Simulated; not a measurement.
# ZnPt: moving Pt off its site

ZnPt, P4/mmm, a = 2.864 Å, c = 3.510 Å (as given, not relaxed at this level: -5.9 GPa). The structure is a COD entry; whether it is the stable form wasn't checked. The program: PBEsol, PAW, 420 eV, Γ-centred 16×16×14 mesh on 2 atoms, Gaussian smearing 0.15 eV; no spin polarisation.

```
Zn Pt
1.0
     2.86400    0.00000    0.00000
     0.00000    2.86400    0.00000
     0.00000    0.00000    3.51000
Zn Pt
1 1
Direct
  0.50000 0.50000 0.50000
  0.00000 0.00000 0.00000
```

Atom 2 (Pt) moves by x along the unit vector (0.000, 1.000, 0.000), with its periodic images; all else is held. y is the free energy of the cell over the start, F the force along the path summed over the moved atoms. Symmetry makes y even in x.

| x (Å) | y (meV) | F (eV/Å) |
| --- | --- | --- |
| -0.200 | ? | ? |
| -0.100 | 19.4 | 0.39 |
| 0.000 | 0.0 | 0.00 |
| 0.025 | 1.2 | -0.10 |
| 0.050 | 4.9 | -0.19 |
| 0.075 | 10.9 | -0.29 |
| 0.125 | 30.3 | -0.48 |
| 0.150 | 43.6 | -0.58 |
| 0.175 | 59.3 | -0.67 |

Q: Fit y = c2 x² + c4 x⁴ to the energies of the other rows, give the force constant, and predict energy and force of the missing row.

A: Least squares on the rows shown. y = 1942 x² − 189.3 x⁴. The force constant is 2 c2 = 3.88 eV/Å², for the cell as given, at -5.9 GPa (for all images moving together, not for a lone atom). The force −dy/dx at the missing row is 0.77 eV/Å (computed 0.77). At x = -0.200 the fit asked for gives 77.4 meV. The run gave 77.3 meV, so the fit is 0.1 meV too high, a small miss on the scale of the series.

Spin–orbit coupling is left out, which can shift energies with elements as heavy as these.

Run times: 9 of the runs behind this (PBEsol single point; inputs of 2 atoms) needed 10 to 45 s of wall time each (median 31 s), on one thread of Arm Neoverse V1 or Arm Neoverse V2. Launch command: `dft run input.yaml --threads 1 --pin off --max-ram 2560MiB --backend cpu --events-out ev --progress --plain --runs-dir out`. The hosts were shared, and the program was a development build.
